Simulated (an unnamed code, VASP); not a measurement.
# Cross-check of GaSb between VASP and the unnamed code, part 3 of 3

Wanted: the spread between two codes on one cell, functional and k mesh. The structure shown is the end of the unnamed-code relaxation below.

VASP 6.6.1 and the unnamed code.

So far: Starting point; the unnamed code: relaxation, r2SCAN; VASP: single point, r2SCAN.

**3. VASP: single point, r2SCAN (continued)**

Level of this step: r2SCAN; plane waves and PAW (Ga_d, Sb) (VASP).

Numbers of over 12 decimals in the logs are rounded to 6 here.

Parts of OUTCAR (step 3):

```text
ion  position               nearest neighbor table
   1  0.000  0.000  0.000-   2 2.68   2 2.68   2 2.68   2 2.68
   2  0.750  0.750  0.750-   1 2.68   1 2.68   1 2.68   1 2.68

  LATTYP: Found a body centered tetragonal cell.
 ALAT       =     4.4241270428
 C/A-ratio  =     1.3625642397

 Subroutine GETGRP returns: Found  8 space group operations
 (whereof  2 operations were pure point group operations)

The static configuration has the point symmetry C_1h.
 The point group associated with its full space group is D_2d.

   k-points           NKPTS =   1728   k-points in BZ     NKDIM =   1728   number of bands    NBANDS=     15

   dimension x,y,z NGX =    36 NGY =   36 NGZ =   36
   dimension x,y,z NGXF=    72 NGYF=   72 NGZF=   72

   ENCUT  =  550.0 eV  40.42 Ry    6.36 a.u.   8.31  8.31  8.46*2*pi/ulx,y,z

   NELECT =      18.0000    total number of electrons

 k-points in reciprocal lattice and weights: Points of the shifted mesh
   0.04166667  0.04166667  0.04166667       0.001
   0.04166667  0.04166667  0.12500000       0.001
   0.04166667  0.04166667  0.20833333       0.001
   0.04166667  0.04166667  0.29166667       0.001
   0.04166667  0.04166667  0.37500000       0.001
   0.04166667  0.04166667  0.45833333       0.001
   0.04166667  0.04166667  0.54166667       0.001
   0.04166667  0.04166667  0.62500000       0.001
   0.04166667  0.04166667  0.70833333       0.001
[...]
0.95833333  0.95833333  0.87500000       0.001
   0.95833333  0.95833333  0.95833333       0.001

 average (electrostatic) potential at core
       1 -70.8029       2 -93.0593

 E-fermi :   4.7054

 k-point     1 :       0.0417    0.0417    0.0417
  band No.  band energies     occupation
    ...
      5     -11.0061      2.00000
      6      -7.3193      2.00000
      7       3.8060      2.00000
      8       4.2739      2.00000
      9       4.4226      2.00000
     10       5.0555      0.00000
     11       7.3364      0.00000
     12       7.4630      0.00000
     13       7.4830      0.00000
     14      10.7986      0.00000
    ...

 k-point     2 :       0.0417    0.0417    0.1250
  band No.  band energies     occupation
    ...
      5     -11.0064      2.00000
      6      -7.2244      2.00000
      7       2.7595      2.00000
      8       4.1162      2.00000
      9       4.2042      2.00000
     10       5.6163      0.00000
     11       7.5563      0.00000
     12       7.6693      0.00000
     13       7.8531      0.00000
     14      11.2831      0.00000
    ...

 k-point     3 :       0.0417    0.0417    0.2083
  band No.  band energies     occupation
    ...
      5     -11.0066      2.00000
      6      -6.9899      2.00000
      7       1.4140      2.00000
      8       3.7498      2.00000
      9       3.9367      2.00000
     10       5.7007      0.00000
     11       7.8775      0.00000
     12       8.1274      0.00000
     13       8.8229      0.00000
     14      11.9365      0.00000
    ...

  Total       -0.6071401     -0.6071401      0.0147700      0.0000000      0.0000000      0.0000000
  in kB      -16.4888262    -16.4888262      0.4011274      0.0000000      0.0000000      0.0000000
  external PRESSURE =     -10.8588417 kB  Pullay stress =       0.0000000 kB

  energy-cutoff  :      550.00
  volume of cell :       58.99
      direct lattice vectors                 reciprocal lattice vectors
     0.000000000  3.128330233  3.014078650    -0.159829674  0.159829674  0.165888173
     3.128330233  0.000000000  3.014078650     0.159829674 -0.159829674  0.165888173
     3.128330233  3.128330233  0.000000000     0.159829674  0.159829674 -0.165888173

 POSITION                                       TOTAL-FORCE (eV/Angst)
 -----------------------------------------------------------------------------------
      0.00007      0.00007      0.00004        -0.000000     -0.000000     -0.000000
      4.69257      4.69257      4.52116         0.000000      0.000000      0.000000
 -----------------------------------------------------------------------------------
    total drift:                                0.000001      0.000001      0.000002

  FREE ENERGIE OF THE ION-ELECTRON SYSTEM (eV)
  ---------------------------------------------------
  free  energy   TOTEN  =       -37.5945413835 eV

  energy  without entropy=      -37.5945413835  energy(sigma->0) =      -37.59454138

 total charge
# of ion       s       p       d       tot
------------------------------------------
    1        0.877   0.739   9.961  11.577
    2        1.108   1.337   0.027   2.472
--------------------------------------------------
tot          1.985   2.075   9.988  14.048

[... 3 further parts left out ...]
```

The run ends at a pressure of -1.09 GPa.

**4. Differences**

Known differences besides the potentials themselves: VASP keeps PBE cores, the unnamed code makes them for the functional; the data sets hold 28 valence electrons in the unnamed code (on its PAW soft_1 files) and 18 in VASP; the cutoff is 500 eV in the unnamed code and 550 eV in VASP; the unnamed code's pressure holds a Pulay correction, VASP's none. Total energies have different zeros and are not compared.

Both answers:

```csv
quantity,unnamed code,VASP,difference
pressure (GPa),-1.13,-1.09,-0.05
gap on the k mesh (eV),0.581,0.566,+0.015
```

A gap on the mesh is an upper bound, since the band edges may lie between its points.

**5. Outcome**

```json
{"difference in gap on the k mesh (single point, r2SCAN)": "0.015 eV"}
```

**Reading.** The difference in gap on the k mesh is 0.015 eV (single point, r2SCAN), within the 0.08 eV picked in this series as the mark of a large difference. The data sets hold unlike numbers of valence electrons (28 in the unnamed code and 18 in VASP), so part of the differences may come from the potentials. How closely two codes agree says nothing of how well the functional describes the real material.

Wall times of the underlying runs (r2SCAN, GaSb, 2 atoms, k-mesh 12×12×12), on shared hosts:

| program | run | cutoff | hardware | wall time |
| --- | --- | --- | --- | --- |
| VASP | SCF | 550 eV | 2 MPI ranks of Intel Xeon Platinum 8488C (Sapphire Rapids) | not given |
| unnamed code | cell relaxation | 500 eV | 4 threads of AMD EPYC 9B45 (Zen 5) | 35 s |

[Lines on the potential files, build, host, timing and source positions are cut from VASP's logs without a mark.]

[Logs are printed without paths, hosts, clocks, repeated set-up lines and the standing remarks that a program may print on its own settings, such as how far it seeks lower states.]

[Hosts, paths, dates, database ids (printed as entryN), source tags and the programs' standing remarks are cut or masked in the printed files.]

[VASP runs that did not converge can be left out without a line of their own.]
